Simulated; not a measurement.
Zn2SeS (R3m) from a database structure was put through the program (plane waves). The cell was relaxed beforehand with r2SCAN.

The cell given to it:
```
Zn Se S
1.0
     1.95392    1.12810    6.38727
    -1.95392    1.12810    6.38727
     0.00000   -2.25619    6.38727
Zn Se S
2 1 1
Direct
  0.00377 0.00377 0.00377
  0.49639 0.49639 0.49639
  0.62444 0.62444 0.62444
  0.12539 0.12539 0.12539
```

The log, with set-up remarks and timings taken out:
```
Pseudopotential: Zn, paw, valence charge 12, recommended cutoff 500 eV (meta_gga)
Pseudopotential: Se, paw, valence charge 16, recommended cutoff 500 eV (meta_gga)
Pseudopotential: S, paw, valence charge 6, recommended cutoff 500 eV (meta_gga)
Functional definition: r2SCAN
Crystal: 4 atoms, lattice volume = 84.473 Å³
Basis set: ecut = 500 eV, 2135 PW (Γ)
Bands: 28, of which v1, the nominal top of the filled ones, is band 23 counted from 1 (22 counted from 0)
Symmetry: 6 space group operations
Space group: R3m (ITA 160)
k-points: 13 of 64 (time reversal used)
SCF 1 converged in 9 iterations: F = -13038.846937 eV  dr2 = 2.71e-8
SCF converged after 9 iterations
Free energy (F): -13038.846937 eV
Fermi energy:    6.271730 eV
--- Per-component energies (eV) ---
  E_band       = -399.957357
  E_kinetic    = 487.290510
  E_local      = -6665.888942
  E_nonlocal   = 669.542033
  E_hartree    = 3010.696875
  E_xc         = -438.036922
  E_vxc        = -307.521668
  E_paw        = -6235.432757
  E_vpaw       = -620.175080
  E_vtau       = 15.397335
  E_ewald      = -3864.777664
  E_core_change = -2.239774
--- G₀W₀: contour deformation, 7 samples at zero and on the imaginary axis and 1 off it, 64 q-points, 583 empty bands' worth ---
    ik  band        ε_KS         Σx   Σc(E_QP)       V_xc       Z   E_QP_lin       E_QP  E_QP is
     0    22      6.2717   -22.3083     2.0869   -19.4456  0.7832     5.4879     5.4960  root
     0    23      6.2717   -22.3083     2.0869   -19.4456  0.7832     5.4879     5.4960  root
     0    24      8.3007    -9.0359    -4.0531   -13.1443  0.8084     8.3559     8.3559  root
     0    25      9.6131    -8.6514    -4.2133   -13.0586  0.8070     9.8074     9.8070  root
     3    22      5.6029   -21.9198     2.1746   -18.9621  0.7783     4.8114     4.8199  root
     3    23      5.7322   -21.6426     2.1685   -18.6745  0.7801     4.9235     4.9326  root
     3    24      9.6798    -8.6888    -4.2067   -13.0547  0.8038     9.8392     9.8389  root
     3    25     10.5831    -7.9240    -4.0823   -12.1735  0.8057    10.7505    10.7502  root
     6    22      5.2181   -21.1634     2.2015   -18.1626  0.7769     4.4095     4.4187  root
     6    23      5.2987   -21.0653     2.2407   -18.0075  0.7772     4.4715     4.4815  root
     6    24      9.4745    -8.3032    -4.0141   -12.4634  0.8080     9.6208     9.6205  root
     6    25      9.6283    -7.5261    -3.7243   -11.3178  0.8144     9.6957     9.6956  root
     7    22      6.1596   -21.9565     2.0769   -19.0977  0.7833     5.3692     5.3776  root
     7    23      6.1596   -21.9565     2.0769   -19.0977  0.7833     5.3692     5.3776  root
     7    24      9.0767    -9.2277    -4.1067   -13.4461  0.8014     9.1885     9.1883  root
     7    25      9.7771    -8.8268    -4.2263   -13.2311  0.8064     9.9555     9.9551  root
    11    22      4.3186   -20.4476     2.5107   -17.1008  0.7668     3.4707     3.4825  root
    11    23      4.6141   -20.0459     2.2466   -16.9729  0.7752     3.7768     3.7877  root
    11    24     10.4768    -8.0676    -3.9986   -12.2292  0.8068    10.6400    10.6396  root
    11    25     10.6038    -7.9689    -4.0015   -12.1205  0.8068    10.7540    10.7537  root
    12    22      6.0317   -21.4777     2.0539   -18.6345  0.7839     5.2336     5.2423  root
    12    23      6.0317   -21.4777     2.0539   -18.6345  0.7839     5.2336     5.2423  root
    12    24      9.4599    -8.3568    -4.3255   -12.8585  0.8005     9.6365     9.6361  root
    12    25     10.0354    -8.8016    -4.2958   -13.2685  0.8050    10.2068    10.2065  root
```

The points are ik 0 = (0, 0, 0) (Γ), ik 3 = (0, 1/4, 1/4), ik 6 = (0, -1/2, -1/2), ik 7 = (1/4, 1/4, 1/4), ik 11 = (1/4, -1/2, -1/4), ik 12 = (-1/2, -1/2, -1/2); band 23 is the last filled one.

Question: Which of these blocks stood in the input: relax, gw, phonons, dielectric, magnetization (spin_orbit)?

Answer: gw. The quasiparticle table needs the gw block.

Question: Which k mesh was typed?

Answer: 4×4×4, Γ-centred.

Question: How were the bands filled?

Answer: Fixed occupations.

Run as `dft run input.yaml --threads 2 --pin off --max-ram 3686MiB --backend cpu --events-out ev --progress --plain --runs-dir out`. Wall time 13 min on 2 threads of Intel(R) Xeon(R) 6975P-C (Granite Rapids), with other jobs on the host; peak host memory 2.3 GiB.

(Simulation; spin polarisation is off.)
